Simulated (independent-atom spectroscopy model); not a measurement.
Simulated: refractive index n = 1 − δ + i β from Henke atomic scattering factors, independent atoms; the tables cover 30 eV to 30 keV.

The intended calculation: CsBH₄, density 2.49 g/cm³, photon energy 8047.8 eV.

Task: This was typed. What does the program do?

```yaml
formula: Cs4BH
density: 2.49   # g/cm3
photon_energy: 8047.8   # eV
```

Result: It runs and returns δ = 6.559e-06, β = 9.682e-07. The atom counts were typed in reverse order, Cs₄BH for CsBH₄. The sound input gives δ = 6.842e-06 and β = 8.906e-07.
